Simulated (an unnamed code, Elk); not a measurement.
# Core levels of LuHg

```
CELL_PARAMETERS angstrom
3.60700 0.00000 0.00000
0.00000 3.60700 0.00000
0.00000 0.00000 3.60700
ATOMIC_POSITIONS crystal
Lu 0.50000 0.50000 0.50000
Hg 0.00000 0.00000 0.00000
```

Atom numbers follow the list: Lu1, Hg2.

The cell is COD entry 1523433, as deposited and not checked against the literature; nothing was relaxed.

These are results of DFT, PBE, all-electron APW+lo, Dirac cores, scalar-relativistic bands (Elk 11.2.3 with local patches), not measurements.

Settings: a Γ-centred 8×8×8 k mesh, Fermi–Dirac smearing of 0.0816 eV, R·Kmax = 8 on the mean sphere radius, lmax = 10, no spin polarisation; the unnamed code's LAPW agrees with Elk's plain run of this crystal in finding no gap (where the two part, Elk's levels and gaps are left out).

Levels are Kohn–Sham eigenvalues in eV below the Fermi level. Cores are solved by the Dirac equation on point nuclei, without Breit or QED terms; the bands are scalar-relativistic. These are initial-state values: measured binding energies are usually larger (except deep s levels of the heaviest atoms), while splittings and shifts carry over better.

Lu1 (sphere radius 2.72 bohr, 69.02 e inside): 1s 63161.4, 2s 10741.6, 2p1/2 10251.2, 2p3/2 9133.6, 3s 2431.2, 3p1/2 2214.5, 3p3/2 1976.13, 3d3/2 1608.86, 3d5/2 1556.81, 4s 480.81, 4p1/2 392.61, 4p3/2 338.37, 4d3/2 193.50, 4d5/2 183.60

List the core levels of Hg2.

1s 83047.5, 2s 14705.0, 2p1/2 14105.9, 2p3/2 12157.8, 3s 3487.7, 3p1/2 3218.5, 3p3/2 2787.0, 3d3/2 2342.5, 3d5/2 2250.0, 4s 765.35, 4p1/2 650.01, 4p3/2 545.81, 4d3/2 357.62, 4d5/2 338.20, 4f5/2 96.04, 4f7/2 91.85, 5s 115.71.

What are the spin–orbit splittings of the core shells of Hg2?

2p 1948.1 eV, 3p 431.5 eV, 3d 92.5 eV, 4p 104.2 eV, 4d 19.4 eV, 4f 4.2 eV.

Shifts from these values (positive: deeper below the Fermi level) under changes of the run:

```
               change  Lu1 1s (eV)  Lu1 4d5/2 (eV)  Hg2 1s (eV)  Hg2 5s (eV)
    functional PBEsol       -24.18               ?       -28.95        +0.01
      functional AM05            ?           -0.30       -62.03        +0.05
volume scaled by 0.97        -0.08           -0.08        +0.06        +0.07
volume scaled by 1.03        +0.08           +0.07        -0.06        -0.07
```

What belongs in the row "functional AM05", column "Lu1 1s (eV)"?

-51.45.

Give the missing entry: row "functional PBEsol", column "Lu1 4d5/2 (eV)".

-0.22.

Wall time with 2 atoms in the input: unnamed code, 53 s, on one thread of Intel Xeon Platinum 8488C (Sapphire Rapids), where recorded. Some hosts were shared, and the unnamed code was a development build.
